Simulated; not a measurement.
Ti2Sn, 6 atoms in the cell. The typed cell holds 6 atoms: a = 4.653 Å, b = 4.653 Å, c = 5.700 Å, α = 90.00°, β = 90.00°, γ = 120.00°.  The cell isn't the ideal one: atoms moved at random, drawn with an rms of 0.05 Å.

- Program: an electronic-structure code
- Task: single point
- Functional: PBE
- Potentials or basis: built-in PAW
- Cutoff: 420 eV (not typed: the program's choice for these potentials)
- k mesh: 7 × 7 × 5
- Occupations: fermi-dirac, width 0.05 eV
- Spin: no spin polarisation

Potentials or basis: built-in PAW.

Launch:

```console
$ dft run input.yaml --threads 2 --pin off --max-ram 5120MiB --backend cpu --events-out ev --progress --plain --runs-dir out
```

Hardware: 2 threads of Arm Neoverse V1, with other jobs on the host.

Question: Estimate the wall time of this run.

Answer: It took 31 s on 2 threads of Arm Neoverse V1, with other jobs on the host, peak memory 0.66 GiB. Counts: scf iterations 6, plane waves 2125, k points 123, bands 46.
